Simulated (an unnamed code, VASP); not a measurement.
# Cross-check of InGaAs2 (In0.525Ga0.475As, zinc blende) between VASP and the unnamed code, part 2 of 2

Aim: how closely do two programs agree when they are given the same cell, functional and k mesh? The cell is invented: As first built, before any earlier steps moved the atoms or strained the cell (in the runner's words): 1x2x2 conventional cells of the InAs type (32 atoms: 8 Ga, 16 As, 8 In); In/Ga share their sites, the best of 600 random draws by like-pair counts in two shells; start lattice by linear mixing of the end members' cells; atoms moved at random by 0.02 A. It may not be a known or stable phase. Of the first pair: The structure shown is the start of the unnamed-code relaxation below; VASP solves that cell, so the two are compared at the walk's first step.

VASP 6.6.1 and the unnamed code.

So far: The starting structure; the unnamed code: relaxation, LDA.

## 3. VASP: single point, LDA, start cell, pair 1

Level of this step: LDA; plane waves and PAW (Ga_d, As, In_d); invented cell (VASP).

The same cell, functional (in two slightly different forms), mesh and smearing now go to VASP, with its own data sets.

Lines of VASP's logs that name or quote its potential files are left out.

The input, INCAR:

```
SYSTEM = InGaAs2
PREC = Accurate
ENCUT = 400
EDIFF = 1E-06
NELM = 120
ISMEAR = -1
SIGMA = 0.01
LREAL = Auto
ALGO = Normal
GGA = PW92
NBANDS = 168
LORBIT = 11
LWAVE = .FALSE.
LCHARG = .FALSE.
ISIF = 2
ISYM = 0
LASPH = .TRUE.
GGA_COMPAT = .FALSE.
EFERMI = MIDGAP
KPAR = 4
```

The input, POSCAR:

```
InGaAs2
1.0
    5.8544100000      0.0000000000      0.0000000000
    0.0000000000     11.7088100000      0.0000000000
    0.0000000000      0.0000000000     11.7088100000
Ga As In
8 16 8
Direct
    0.4908948980      0.0010334099      0.2495727576
    0.4948577226      0.2511869268      0.9999222807
    0.0100778729      0.9962071295      0.4986330806
    0.0001708114      0.7493502756      0.2511100616
    0.0030404430      0.5008194684      0.5001106005
    0.9976240134      0.7503068202      0.7515281228
    0.5004261745      0.4964210710      0.7528775341
    0.4983081130      0.7515110417      0.4991540558
    0.2537061805      0.1244532963      0.3775618530
    0.2544748318      0.3739064858      0.1200207365
    0.7511943988      0.1233173995      0.1266909276
    0.7513139667      0.3743676770      0.3733940511
    0.2471128602      0.1275193636      0.8766561247
    0.2492821651      0.3755633578      0.6265794731
    0.7493837979      0.1219167447      0.6278520191
    0.7489226071      0.3739577293      0.8750590367
    0.2467541563      0.6231632420      0.3753925463
    0.2476082133      0.8757508235      0.1257087612
    0.7567970129      0.6245638968      0.1251792454
    0.7481881180      0.8770575319      0.3758622781
    0.2513660642      0.6282619668      0.8755202279
    0.2509902791      0.8727872431      0.6220529670
    0.7483076860      0.6251958995      0.6231632420
    0.7468045456      0.8763315828      0.8740597892
    0.9980681230      0.9994525490      0.9981629218
    0.0030233619      0.2524765540      0.2518189295
    0.0053463970      0.2466689612      0.7515879069
    0.4996233609      0.0023999023      0.7489403278
    0.5028858587      0.2531000161      0.5011098481
    0.0005978399      0.4998031397      0.0009821664
    0.4995379551      0.4981035648      0.2511613050
    0.5058921394      0.7507765520      0.0019472517
```

The input, KPOINTS:

```
Points of the shifted mesh
12
Reciprocal
 0.0000000000  0.2500000000  0.2500000000 1
 0.0000000000  0.2500000000  0.7500000000 1
 0.0000000000  0.7500000000  0.2500000000 1
 0.0000000000  0.7500000000  0.7500000000 1
 0.3333333333  0.2500000000  0.2500000000 1
 0.3333333333  0.2500000000  0.7500000000 1
 0.3333333333  0.7500000000  0.2500000000 1
 0.3333333333  0.7500000000  0.7500000000 1
 0.6666666667  0.2500000000  0.2500000000 1
 0.6666666667  0.2500000000  0.7500000000 1
 0.6666666667  0.7500000000  0.2500000000 1
 0.6666666667  0.7500000000  0.7500000000 1
```

PAW data sets: Ga_d, As and In_d (LDA family, release 64).

Command:

```
mpirun -np 4 vasp_std
```

Numbers of over 12 decimals in the logs are rounded to 6 here.

Output:

```text
[banner, memory and clock lines left out]
running    4 mpi-ranks, on    1 nodes
[...]
|                                                                             |
|               ----> ADVICE to this user running VASP <----                  |
|                                                                             |
|     You enforced a specific xc type in the INCAR file but a different       |
|     [... a line on the potential file left out ...]
|     I HOPE YOU KNOW WHAT YOU ARE DOING!                                     |
|                                                                             |

 LDA part: xc-table for (Slater(with rela. corr.)+PW92), standard interpolation
 POSCAR, INCAR and KPOINTS ok, starting setup
[...]
entering main loop
       N       E                     dE             d eps       ncg     rms          rms(c)
DAV:   1     0.318054348276E+04    0.31805E+04   -0.10214E+05  4032   0.185E+03
DAV:   2     0.585834945307E+03   -0.25947E+04   -0.25315E+04  4104   0.548E+02
DAV:   3    -0.651117411529E+02   -0.65095E+03   -0.61243E+03  4736   0.238E+02
DAV:   4    -0.145996685736E+03   -0.80885E+02   -0.78373E+02  5008   0.763E+01
[...]
DAV:  16    -0.147308001670E+03   -0.17437E-05   -0.84059E-05  6224   0.439E-02    0.231E-02
DAV:  17    -0.147307999563E+03    0.21071E-05   -0.96949E-06  3672   0.492E-02    0.712E-03
DAV:  18    -0.147307999092E+03    0.47062E-06   -0.52617E-06  3792   0.335E-02
   1 F= -.14730800E+03 E0= -.14730800E+03  d E =-.150928E-21
```

From OUTCAR (step 3):

```text
  Total       -1.8850604     -1.8976291     -1.8360447     -0.9676743     -0.8071408     -0.3728832
  in kB       -3.7629392     -3.7880287     -3.6650946     -1.9316619     -1.6112067     -0.7443458
  external PRESSURE =      -3.7386875 kB  Pullay stress =       0.0000000 kB

 POSITION                                       TOTAL-FORCE (eV/Angst)
 -----------------------------------------------------------------------------------
      2.87390      0.01210      2.92220         0.283663     -0.055982      0.063802
      2.89710      2.94110     11.70790         0.429743     -0.281475     -0.007002
      0.05900     11.66440      5.83840        -0.379286      0.178074      0.114301
      0.00100      8.77400      2.94020        -0.081134      0.128156      0.083484
      0.01780      5.86400      5.85570        -0.211649     -0.018885      0.100495
      5.84050      8.78520      8.79950        -0.003968     -0.044611     -0.275510
      2.92970      5.81250      8.81530        -0.041785      0.416869     -0.205905
      2.91730      8.79930      5.84450         0.110567     -0.206178     -0.078445
      1.48530      1.45720      4.42080        -0.141876     -1.038592     -0.132374
      1.48980      4.37800      1.40530         0.490181     -0.597985     -0.093216
      4.39780      1.44390      1.48340        -1.406547      0.287010     -0.047818
      4.39850      4.38340      4.37200         0.709141      0.844903      0.972171
      1.44670      1.49310     10.26460         1.099467      0.160725      0.796545
      1.45940      4.39740      7.33650        -0.049954      1.251387     -0.030393
[...]
-----------------------------------------------------------------------------------
    total drift:                                0.016782      0.000438     -0.018373

  FREE ENERGIE OF THE ION-ELECTRON SYSTEM (eV)
  ---------------------------------------------------
  free  energy   TOTEN  =      -147.3079990924 eV

  energy  without entropy=     -147.3079990924  energy(sigma->0) =     -147.30799909

[... 3 further parts left out ...]
[key lines of the parts left out:]
E-fermi :   4.5640
```

The run ends at a pressure of -0.37 GPa, with forces up to 1.7 eV/Å.

## 4. Differences

Known differences besides the potentials themselves: the data sets hold 448 valence electrons in the unnamed code (on its default PAW (the set named soft_2) files) and 288 in VASP; the cutoff is 420 eV in the unnamed code and 400 eV in VASP (PREC = Accurate, projectors in real space); VASP's log shows a relativistic correction to its local exchange, the unnamed code's none. Total energies have different zeros and are not compared.

Forces on 8 of the 32 atoms, those with the largest forces and the largest differences (eV/Å; atoms numbered as in POSCAR):

```tsv
atom	unnamed code x, y, z	VASP x, y, z
As11	-1.398, 0.276, -0.040	-1.407, 0.287, -0.048
As12	0.710, 0.837, 0.962	0.709, 0.845, 0.972
As13	1.096, 0.167, 0.791	1.099, 0.161, 0.797
As14	-0.052, 1.249, -0.028	-0.050, 1.251, -0.030
As15	1.056, -0.168, -1.247	1.062, -0.167, -1.256
As17	-0.441, 0.796, 0.559	-0.432, 0.810, 0.559
As18	0.050, -0.134, 1.210	0.050, -0.135, 1.218
As21	-0.035, -0.282, -1.203	-0.042, -0.278, -1.212
```

The forces differ by 4.8 meV/Å r.m.s., which is 1.0 % of the r.m.s. force of 0.500 eV/Å (both taken over all components).

## 5. The unnamed code: relaxation, LDA

This run makes the geometry at which the two programs are then compared. The cell compared in this pair holds 785.41 Å³, against 802.62 Å³ for the pair before.

The structure compared here is the end of the unnamed-code relaxation.

This is the run of step 2 again, met here at its other cell.

## 6. VASP: single point, LDA, relaxed cell, pair 2

The same cell, functional (in two slightly different forms), mesh and smearing now go to VASP, with its own data sets.

Edit INCAR of step 3 so:

```diff
@@ -2,3 +2,3 @@
 PREC = Accurate
-ENCUT = 400
+ENCUT = 500
 EDIFF = 1E-06
```

The input, POSCAR:

```
InGaAs2
1.0
    5.8111280000     -0.0000380000     -0.0000350000
   -0.0000760000     11.6256830000      0.0090060000
   -0.0000690000      0.0090060000     11.6256800000
Ga As In
8 16 8
Direct
    0.4982500000      0.9955300000      0.2547300000
    0.4985500000      0.2499400000      0.0003000000
    0.0003400000      0.9909400000      0.4962100000
    0.0004400000      0.7539200000      0.2592900000
    0.0004200000      0.5089200000      0.5043300000
    0.0004600000      0.7458700000      0.7413300000
    0.4983900000      0.5043800000      0.7459000000
    0.4986100000      0.7499500000      0.5003000000
    0.2504700000      0.1105200000      0.3772600000
    0.2623600000      0.3702200000      0.1206100000
    0.7190500000      0.1231800000      0.1270100000
    0.7704200000      0.3829000000      0.3831600000
    0.2624600000      0.1295700000      0.8799900000
    0.2502900000      0.3894200000      0.6234700000
    0.7703500000      0.1169800000      0.6173400000
    0.7191000000      0.3766300000      0.8735400000
    0.2388900000      0.6325800000      0.3829700000
    0.2503000000      0.8730500000      0.1397600000
    0.7704400000      0.6328000000      0.1332400000
    0.7448800000      0.8734200000      0.3767400000
    0.2504900000      0.6268800000      0.8608800000
    0.2387400000      0.8672500000      0.6176000000
    0.7449200000      0.6264300000      0.6238000000
    0.7703400000      0.8670400000      0.8672700000
    0.9998600000      0.9995200000      0.0049100000
    0.9999400000      0.2452200000      0.2506800000
    0.9999500000      0.2545000000      0.7499400000
    0.5009300000      0.9957700000      0.7460500000
    0.5009300000      0.2500500000      0.5003600000
    0.9999900000      0.5002900000      0.9956100000
    0.5009700000      0.5040800000      0.2544400000
    0.5010200000      0.7499900000      0.0003500000
```

KPOINTS is that of step 3.

Command:

```
mpirun -np 4 vasp_std
```

Output:

```text
[banner, memory and clock lines left out]
running    4 mpi-ranks, on    1 nodes
[...]
[... a notice as in an earlier step ...]

 LDA part: xc-table for (Slater(with rela. corr.)+PW92), standard interpolation
 POSCAR, INCAR and KPOINTS ok, starting setup
[...]
entering main loop
       N       E                     dE             d eps       ncg     rms          rms(c)
DAV:   1     0.354370031740E+04    0.35437E+04   -0.11506E+05  4064   0.214E+03
DAV:   2     0.724332859711E+03   -0.28194E+04   -0.27446E+04  4032   0.638E+02
DAV:   3    -0.423361680728E+02   -0.76667E+03   -0.72433E+03  4680   0.266E+02
DAV:   4    -0.145930965567E+03   -0.10359E+03   -0.99966E+02  4976   0.879E+01
[...]
DAV:  15    -0.148839357172E+03    0.49754E-05   -0.77907E-05  5392   0.667E-02    0.223E-02
DAV:  16    -0.148839363566E+03   -0.63944E-05   -0.70174E-05  4376   0.308E-02    0.467E-03
DAV:  17    -0.148839363210E+03    0.35556E-06   -0.49669E-06  3104   0.260E-02
   1 F= -.14883936E+03 E0= -.14883936E+03  d E =0.000000E+00
```

Hardware: 4 MPI ranks of Intel Xeon Platinum 8375C at 2.90GHz (Ice Lake), shared host.

From OUTCAR (step 6):

```text
  Total        0.9400168      0.8798432      0.8796868     -0.0018418      0.0769748      0.0035845
  in kB        1.9175610      1.7948114      1.7944924     -0.0037571      0.1570225      0.0073122
  external PRESSURE =       1.8356216 kB  Pullay stress =       0.0000000 kB

 POSITION                                       TOTAL-FORCE (eV/Angst)
 -----------------------------------------------------------------------------------
      2.89530     11.57599      2.97036         0.006111     -0.003358      0.002019
      2.89712      2.90571      0.00572         0.003287     -0.000992     -0.000345
      0.00187     11.52482      5.77770        -0.000943     -0.002721      0.001948
      0.00248      8.76717      3.02121        -0.002588     -0.000446      0.000704
      0.00237      5.92108      5.86776        -0.003723      0.002184     -0.002046
      0.00257      8.67792      8.62518        -0.002977      0.001694     -0.003859
      2.89612      5.87046      8.67612         0.003963      0.002125     -0.003143
      2.89740      8.72317      5.82306         0.002929     -0.000786     -0.000027
      1.45548      1.28826      4.38689         0.001120      0.002928      0.001341
      1.52457      4.30514      1.40550        -0.002228      0.004366      0.006632
      4.17847      1.43317      1.47766         0.004447      0.000887     -0.001337
      4.47695      4.45490      4.45792         0.010067     -0.004794     -0.000373
      1.52512      1.51425     10.23164        -0.002033     -0.002402     -0.007231
      1.45439      4.53288      7.25176         0.001994     -0.003694     -0.002125
[...]
-----------------------------------------------------------------------------------
    total drift:                                0.005767      0.006953      0.004475

  FREE ENERGIE OF THE ION-ELECTRON SYSTEM (eV)
  ---------------------------------------------------
  free  energy   TOTEN  =      -148.8393632104 eV

  energy  without entropy=     -148.8393632104  energy(sigma->0) =     -148.83936321

[... 1 part as in an earlier step ...]

[... 2 further parts left out ...]
[key lines of the parts left out:]
E-fermi :   4.8321
```

The run ends at a pressure of 0.18 GPa, with forces up to 0.011 eV/Å.

## 7. Comparison

What differs besides the data sets and the points named for the pairs above, as far as they apply: the data sets hold 448 valence electrons in the unnamed code (on its default PAW (the set named soft_2) files) and 288 in VASP; the cutoff is 420 eV in the unnamed code and 500 eV in VASP (PREC = Accurate, projectors in real space); the unnamed code's pressure holds a Pulay correction, VASP's none. Total energies have different zeros and are not compared.

The two programs side by side:

```tsv
quantity	unnamed code	VASP	difference
pressure (GPa)	0.01	0.18	-0.18
gap on the k mesh (eV)	1.022	1.039	-0.017
```

The largest component of a force difference here is 8 meV/Å. A gap on the mesh is an upper bound, since the band edges may lie between its points.

## 8. Outcome

| Quantity | Value |
| --- | --- |
| r.m.s. force difference (single point, LDA, start cell, pair 1) | 0.96 % of the r.m.s. force |
| difference in gap on the k mesh (single point, LDA, relaxed cell, pair 2) | -0.017 eV |

In words: The r.m.s. force difference is 0.96 % of the r.m.s. force (single point, LDA, start cell, pair 1), within the 3 % picked in this series as the mark of a large difference. The data sets hold unlike numbers of valence electrons (448 in the unnamed code and 288 in VASP), so part of the differences may come from the potentials. How closely two codes agree says nothing of how well the functional describes the real material.

[Lines on the potential files, build, host, timing and source positions are cut from VASP's logs without a mark.]

[Logs are printed without paths, hosts, clocks, repeated set-up lines and the standing remarks that a program may print on its own settings, such as how far it seeks lower states.]

[Hosts, paths, dates, database ids (printed as entryN), source tags and the programs' standing remarks are cut or masked in the printed files.]

[VASP runs that did not converge can be left out without a line of their own.]
